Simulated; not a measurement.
Crystal: VRu.

```
CELL_PARAMETERS angstrom
2.99000 0.00000 0.00000
0.00000 2.99000 0.00000
0.00000 0.00000 2.99000
ATOMIC_POSITIONS crystal
Ru 0.00000 0.00000 0.00000
V 0.50000 0.50000 0.50000
```

Base run:

- Program: an electronic-structure code
- Functional: PBE
- Potentials or basis: built-in PAW
- Cutoff: 420 eV (not typed: the program's choice for these potentials)
- k mesh: 7 × 7 × 7
- Occupations: fermi-dirac, width 0.05 eV
- Spin: collinear spin, ferromagnetic start
- Starting moments: [1.0, 2.0] μB

Its results: band gap on the k mesh none (metal or under the smearing width); pressure 3.7 GPa; net moment 0.00 μB per cell.

Question: After a change of settings the same cell gave: band gap on the k mesh none (metal or under the smearing width); pressure 8.2 GPa; net moment 0.00 μB per cell. Which change was it?
A. functional from PBE to LDA; hubbard terms from none to Ru d U = 5 eV, V d U = 5 eV; hubbard projectors from none to ortho-atomic (the default)
B. functional from PBE to BLYP
C. functional from PBE to RPBE
D. functional from PBE to revPBE

Answer: C.

RPBE binds less tightly than PBE, so the same cell stands under more pressure.

Caveats: the starting moments weren't kept; the PAW data sets come from PBE, with cores solved anew for the run's functional, which leaves a small shift of forces and pressure (some runs).

Timing: 8 timed runs behind this (inputs of 2 atoms) needed 2.6 to 7.7 s of wall time each (median 3.6 s), on 2 threads of Arm Neoverse V2. Among them: LDA band structure, 2.6 s; LDA+U single point, 3.1 s; PBE band structure, 3.6 s; BLYP band structure, 3.6 s; revPBE band structure, 4.3 s; RPBE band structure, 4.5 s. This isn't a like-for-like benchmark. The hosts were shared, and the program was a development build.
